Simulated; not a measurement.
All cells below were computed with PBE (plane-wave PAW, no spin polarisation, atoms fixed as given).

Task: Which of them gave these results: gap on the mesh 1.68 eV, pressure 0.5 GPa, largest force 0.02 eV/Å, largest positive Bader charge +0.86 e?
A.
Cs2PdCl4 (420 eV, 4×4×6 mesh on the cell that ran, as a rule the primitive one, fermi-dirac 0.0536 eV)
```
Cs Pd Cl
1.0
     7.46080    0.00000    0.00000
     0.00000    7.46080    0.00000
     0.00000    0.00000    4.70759
Cs Pd Cl
2 1 4
Cartesian
  0.0000 3.7304 2.3538
  3.7304 0.0000 2.3538
  0.0000 0.0000 0.0000
  1.6488 1.6488 0.0000
  5.8120 1.6488 0.0000
  5.8120 5.8120 0.0000
  1.6488 5.8120 0.0000
```
B.
RuCl3 (420 eV, 5×5×5 mesh on the cell that ran, as a rule the primitive one, gaussian 0.0114 eV)
Space group P6_3/mcm (No. 193). a = 6.113 Å, b = 6.113 Å, c = 5.642 Å, α = 90.00°, β = 90.00°, γ = 120.00°
| atom | site | symmetry | x | y | z |
| --- | --- | --- | --- | --- | --- |
| Cl | 6g | m2m | 0.3100 | 0.0000 | 0.2500 |
| Ru | 2b | -3.m | 0.0000 | 0.0000 | 0.0000 |
C.
KI (420 eV, 6×6×6 mesh on the cell that ran, as a rule the primitive one, cold 0.0323 eV)
Space group Fm-3m (No. 225). a = 7.136 Å, b = 7.136 Å, c = 7.136 Å, α = 90.00°, β = 90.00°, γ = 90.00°
| atom | site | symmetry | x | y | z |
| --- | --- | --- | --- | --- | --- |
| K | 4a | m-3m | 0.0000 | 0.0000 | 0.0000 |
| I | 4b | m-3m | 0.5000 | 0.0000 | 0.0000 |

Result: A. The others gave KI: gap 3.90 eV, 0.2 GPa; RuCl3: no gap, 1.2 GPa.

Origins: Cs2PdCl4, a database entry at a rescaled volume; KI, a database entry at a rescaled volume; RuCl3, a database entry at a rescaled volume. Caveats for one or more cells: the exchange-correlation potential is rough where the density is thin; no spin-orbit coupling, which can shift this gap by tenths of an eV; many states at the Fermi level without spin polarisation, so a magnetic state may lie lower; correlation that this level lacks may open a gap in such a compound.

Timing: 3 timed runs behind this (inputs of 2 to 8 atoms) took 11 to 75 s of wall time each, on one thread (processor not recorded). The program was a development build.
